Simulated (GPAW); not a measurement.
A run of GPAW 26.7.0:

File run.py:

```python
from ase import Atoms
from ase.dft.bandgap import bandgap
from ase.io import write
from ase.units import GPa
from gpaw import GPAW, PW

atoms = Atoms(['Si', 'Si', 'O', 'O', 'O', 'O'],
              cell=[[4.233169, 0.0, 0.0],
                    [0.0, 4.233169, 0.0],
                    [0.0, 0.0, 2.693495]],
              scaled_positions=[[0.0, 0.0, 0.0],
                                [0.5, 0.5, 0.5],
                                [0.806839, 0.193161, 0.5],
                                [0.306839, 0.306839, 0.0],
                                [0.193161, 0.806839, 0.5],
                                [0.693161, 0.693161, 0.0]],
              pbc=True)

calc = GPAW(mode=PW(800),
            xc='PBE',
            kpts={'size': (5, 5, 8), 'gamma': True},
            occupations={'name': 'fermi-dirac', 'width': 0.05},
            nbands=30,
            convergence={'density': 1e-05, 'energy': 1e-05},
            maxiter=150,
            txt='gpaw.txt')
atoms.calc = calc
energy = atoms.get_potential_energy()
forces = atoms.get_forces()
stress = atoms.get_stress()
calc.write('gs.gpw')
write('result.traj', atoms)
print(f'Energy: {energy:.6f} eV')
print('Forces (eV/A):')
print(forces.round(4))
print('Stress (GPa):', (stress / GPa).round(3))
print('Fermi level:', round(calc.get_fermi_level(), 4), 'eV')
print(f'Gap: {bandgap(calc)[0]:.4f} eV, direct: {bandgap(calc, direct=True)[0]:.4f} eV')

path = atoms.cell.bandpath('GXMGZRAZ,XR,MA', npoints=60, eps=1e-4)
bs_calc = calc.fixed_density(kpts=path, symmetry='off', nbands=44,
                             convergence={'bands': 'CBM+6.0', 'eigenstates': 1e-6}, txt='bands.txt')
bs = bs_calc.band_structure()
bs.write('bs.json')
print(f'Gap on the path: {bandgap(bs_calc)[0]:.4f} eV')
```

Potentials or basis: GPAW PAW data sets (gpaw-data 1.2.1), pw.

The run is started by

```bash
$ OMP_NUM_THREADS=1 python run.py
```

Hardware: 1 thread of Arm Neoverse V1 (shared host).

How long does it take, and how much memory?

It took 120 s on 1 thread of Arm Neoverse V1, with other jobs on the host, peak memory 0.4 GiB. Counts: scf iterations 15, plane waves 2497, bands 30, k points 45.
